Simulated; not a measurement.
Bulk crystal (InAs) after relaxation:

```cif
data_structure
_symmetry_space_group_name_H-M 'P 1'
_symmetry_Int_Tables_number 1
_cell_length_a 4.3651
_cell_length_b 4.3651
_cell_length_c 7.1729
_cell_angle_alpha 90.000
_cell_angle_beta 90.000
_cell_angle_gamma 120.000
_cell_volume 118.36
loop_
_atom_site_label
_atom_site_type_symbol
_atom_site_fract_x
_atom_site_fract_y
_atom_site_fract_z
_atom_site_occupancy
In1 In 0.66667 0.33333 0.50049 1
In2 In 0.33333 0.66667 0.00049 1
As1 As 0.66667 0.33333 0.87501 1
As2 As 0.33333 0.66667 0.37501 1
```

Miller indices refer to the conventional cell of P6_3mc (No. 186), a = 4.365 Å, b = 4.365 Å, c = 7.173 Å, α = 90.00°, β = 90.00°, γ = 120.00°.

The (001) slab of 8 planes, 11.7 Å thick with 15 Å of vacuum as cut; outer planes In (top) and As (bottom).

The calculation used an electronic-structure code, DFT PBE, scalar-relativistic, plane waves, PAW. Settings: cutoff 420 eV, Γ-centred mesh 9×9×1 on the computed 8-atom cell, Gaussian smearing of 0.10 eV; no spin polarisation. A dipole correction removes the field between periodic images along c.

With the atoms at the bulk's places:

```json
{
 "Surface energy (mean of both faces)": "0.93 J/m²",
 "Work function": "3.48 eV (top), 5.70 eV (bottom)",
 "Dipole of the slab along +c, per cell": "0.20 e·Å"
}
```

**Question.** What changes when all atoms relax within this surface cell and its symmetry?

**Answer.** The energy falls by 0.028 J/m² a face, and the largest move is 0.10 Å.

For the relaxed slab, the surface energy (mean of both faces) is 0.90 J/m², the work function is 3.31 eV (top), 5.76 eV (bottom) and the dipole of the slab along +c, per cell is 0.22 e·Å.

```
plane (bottom to top) atoms spacing to next, bulk (Å) relaxed (Å) change (%)
                    1     As                      0.900        0.906        +0.7
                    2     In                      2.686        2.788        +3.8
                    3     As                      0.900        0.834        -7.4
                    4     In                      2.686        2.758        +2.7
                    5     As                      0.900        0.836        -7.1
                    6     In                      2.686        2.801        +4.3
                    7     As                      0.900        0.786       -12.7
                    8     In
```

The reference crystal is the wurtzite form of InAs, which isn't its usual structure.

Wall-clock times, where recorded: PBE single point (2 runs, 4 to 8 atoms), 21 to 43 s each on one thread of Arm Neoverse V2; PBE cell relaxation (4 atoms), 85 s on one thread of Intel Xeon Platinum 8488C (Sapphire Rapids); PBE relaxation (8 atoms), 3.9 min on one thread of Arm Neoverse V2. Launch command: `dft run input.yaml --threads 1 --pin off --max-ram 2560MiB --backend cpu --events-out ev --progress --plain --runs-dir out`. The times give a sense of scale, and aren't a controlled comparison. The hosts were shared, so the times are rough. The program was a development build.
